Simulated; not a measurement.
Input file:

```yaml
crystal:
  lattice:
    - [0.0, 3.4139291486, 3.4139291486]
    - [3.4139291486, 0.0, 3.4139291486]
    - [3.4139291486, 3.4139291486, 0.0]
  atoms:
    - { symbol: Li, position: [0.0, 0.0, 0.0] }
    - { symbol: Li, position: [0.25, 0.25, 0.25] }
    - { symbol: In, position: [0.5, 0.5, 0.5] }
    - { symbol: In, position: [0.75, 0.75, 0.75] }
basis:
  ecutwfc: 500
kpoints:
  mp_grid: { grid: [12, 12, 12] }
  band_path:
    path:
      - [[0.0, 0.0, 0.0], [0.5, 0.0, 0.5], [0.625, 0.25, 0.625]]
      - [[0.375, 0.375, 0.75], [0.0, 0.0, 0.0], [0.5, 0.5, 0.5], [0.5, 0.25, 0.75], [0.5, 0.0, 0.5]]
    npoints: 14
hamiltonian:
  xc: r2scan
scf:
  occupations: { method: gaussian, width: 0.1 }
  n_extra_bands: 10
output:
  forces: true
  stress: true
  eigenvalues: true
  populations: true
  dos: { projected: true, de: 0.02, nscf_kmesh: { grid: [18, 18, 18] } }
  bader: true
```

Launched with
```bash
dft run input.yaml --threads 1 --pin off --max-ram 2560MiB --backend cpu --events-out ev --progress --plain --runs-dir out
```

Computed with DFT r2SCAN, scalar-relativistic, plane waves, PAW.

From the run's log, abridged:

```
scf.n_extra_bands = 10 over 16 filled bands (N_el = 32.0): the run solves 26 bands
Pseudopotentials: kind: paw
Pseudopotential: Li, paw, valence charge 3, recommended cutoff 500 eV (meta_gga)
Pseudopotential: In, paw, valence charge 13, recommended cutoff 500 eV (meta_gga)
Functional definition: r2SCAN
Crystal: 4 atoms, lattice volume = 79.578 Å³
Basis set: ecut = 500 eV, 1989 PW (Γ), exchange–correlation on 144×144×144 points (64 copies of the dense FFT grid, shifted against one another)
Bands: 26, of which v1, the nominal top of the filled ones, is band 16 counted from 1 (15 counted from 0)
Symmetry: 48 space group operations
Space group: Fd-3m (ITA 227), of the structure as read, at distance tolerance 4.3e-5 Å
k-points: 72 of 1728
Initial density: superposition of atomic densities (neutral atoms: chi_scale 0, normalization atom), corrected by the library's trained network
Initial wavefunctions: pseudopotential atomic-orbital guess
Functional: x = r2scan, c = r2scan; τ floored in thin density (d = 2e-4 eV/Å³)
SCF iter   1: F=—  HF=-11635.299403 eV  |F-HF|=—  |Δ(HF+E_count)|=         —  Δρ=6.31e-3  dr2=2.36e-2  dr2_τ=1.17e-2  ethr=1.77e-3  ⟨swp⟩=6.3  Hψ=9602  notcnv=0  defer=82
SCF iter   2: F=—  HF=-11635.334954 eV  |F-HF|=—  |Δ(HF+E_count)|=   3.56e-2  Δρ=2.49e-3  dr2=6.52e-3  dr2_τ=1.47e-4  ethr=7.37e-5  ⟨swp⟩=2.0  Hψ=4093  notcnv=0  defer=227
SCF iter   3: F=—  HF=-11635.334803 eV  |F-HF|=—  |Δ(HF+E_count)|=   1.51e-4  Δρ=8.45e-4  dr2=1.56e-3  dr2_τ=1.33e-5  ethr=2.04e-5  ⟨swp⟩=3.0  Hψ=2679  notcnv=0  defer=227
SCF iter   4: F=—  HF=-11635.334884 eV  |F-HF|=—  |Δ(HF+E_count)|=   8.12e-5  Δρ=3.31e-4  dr2=1.78e-4  dr2_τ=1.32e-6  ethr=4.87e-6  ⟨swp⟩=2.0  Hψ=1926  notcnv=0  defer=227
SCF iter   5: F=—  HF=-11635.334900 eV  |F-HF|=—  |Δ(HF+E_count)|=   1.62e-5  Δρ=6.70e-5  dr2=1.92e-6  dr2_τ=2.07e-7  ethr=5.56e-7  ⟨swp⟩=2.0  Hψ=1980  notcnv=0  defer=227
SCF iter   6: F=—  HF=-11635.334900 eV  |F-HF|=—  |Δ(HF+E_count)|=   5.81e-8  Δρ=1.31e-5  dr2=1.63e-7  dr2_τ=4.24e-9  ethr=5.99e-9  ⟨swp⟩=2.1  Hψ=2793  notcnv=0  defer=227
SCF iter   7: F=-11635.334901 eV  HF=-11635.334901 eV  |F-HF|=1.07e-8  |Δ(HF+E_count)|=   2.32e-7  Δρ=2.74e-6  dr2=6.28e-9  dr2_τ=7.36e-11  ethr=3.13e-10  ⟨swp⟩=10.3  Hψ=10062  notcnv=0
SCF 1 converged in 7 iterations: F = -11635.334901 eV  dr2 = 6.28e-9
SCF converged after 7 iterations
Free energy (F): -11635.334901 eV
Harris-Foulkes:  -11635.334901 eV  (|F-HF|=1.07e-8)
Internal energy: -11635.331130 eV  (E = F + TS)
E sigma→0 (E₀):  -11635.333015 eV
Entropy (-TS):   -0.003771 eV (-0.943 meV/atom)
Fermi energy:    8.477929 eV
--- Per-component energies (eV) ---
  E_band       = -277.625132
  E_kinetic    = 530.210725
  E_local      = -2741.017002  (includes V_loc(G=0)·N_el)
  E_nonlocal   = 666.045585
  E_hartree    = 1075.138982
  E_xc         = -423.632621
  E_vxc        = -245.380789  (∫ρ·V_xc dr)
  E_paw        = -8410.659471  (= ΣΔE_a)
  E_vpaw       = -655.086192  (= ΣTr[D̂ρ^β])
  E_aug_tail   = -0.000205  (compensation charges beyond the density's cutoff)
  E_vtau       = 17.322319  (kinetic-family band-sum trace: ∫τ·v_τ [+ j·A + Jᵃ·Aᵃ] dr)
  E_ewald      = -2333.348214
  E_core_change = 1.931092  (= ΣΔE_core)
  E_smearing   = -0.003771  (= −TS)
--- Forces (eV/Å), atoms counted from 1 ---
  atom   1  Li     0.00000000     0.00000000     0.00000000
  atom   2  Li     0.00000000     0.00000000     0.00000000
  atom   3  In     0.00000000     0.00000000     0.00000000
  atom   4  In     0.00000000     0.00000000     0.00000000
--- Stress (GPa, compression-positive) ---
       -0.010139       0.000000       0.000000
        0.000000      -0.010139       0.000000
        0.000000       0.000000      -0.010139
  P = ⅓ Tr σ = -0.0101 GPa (-0.101 kbar)
--- Band table (eV; the first three rows and the last of 72) ---
  k-point 0: bands = ["-40.9765", "-40.9600", "-7.5002", "-7.5002", "-7.5002", "-7.4538", "-7.4538", "-7.0899", "-7.0899", "-7.0899", "-7.0202", "-7.0202", "-1.3911", "8.9893", "8.9893", "8.9893", "9.1765", "9.4112", "9.4112", "9.4112", "12.2383", "12.2383", "12.2383", "12.8204", "14.8756", "14.8756"]
  k-point 1: bands = ["-40.9763", "-40.9602", "-7.5105", "-7.5105", "-7.4985", "-7.4404", "-7.4404", "-7.0951", "-7.0951", "-7.0922", "-7.0164", "-7.0164", "-1.3259", "7.5915", "8.6057", "8.6057", "9.2032", "9.8511", "9.8511", "10.7152", "12.0036", "12.0036", "12.3053", "13.0720", "15.3217", "15.3217"]
  k-point 2: bands = ["-40.9757", "-40.9608", "-7.5256", "-7.5256", "-7.4942", "-7.4175", "-7.4175", "-7.1057", "-7.1057", "-7.0981", "-7.0090", "-7.0090", "-1.1320", "6.1522", "8.1678", "8.1678", "9.0192", "10.2826", "10.2826", "11.7889", "11.7889", "12.0680", "12.4081", "13.9850", "16.3455", "16.3455"]
  k-point 71: bands = ["-40.9682", "-40.9682", "-7.5866", "-7.5866", "-7.3527", "-7.3527", "-7.2537", "-7.2537", "-7.1889", "-7.1889", "-6.9463", "-6.9463", "1.7981", "1.7981", "4.8156", "4.8156", "10.5410", "10.5410", "11.8230", "11.8230", "16.3510", "16.3510", "16.4514", "16.4514", "17.9172", "17.9172"]
--- Löwdin populations: 4 sites ---
  site symbol q [e]
     0     Li      2.2633
     1     Li      2.2633
     2     In     13.6768
     3     In     13.6768
  spilling = 0.003744 (of n_electrons = 32.000000)
--- Bader charges: 4 sites ---
  site symbol charge [e]  shift [e]
     0     Li      0.8681     0.0003
     1     Li      0.8681     0.0003
     2     In     -0.8681     0.0003
     3     In     -0.8681     0.0003
  estimated error of the sums over rays = 1.5e-4 e
```

The run converged.

Time: 85 s on 1 thread of Arm Neoverse V1, with other jobs on the host, peak memory 0.66 GiB.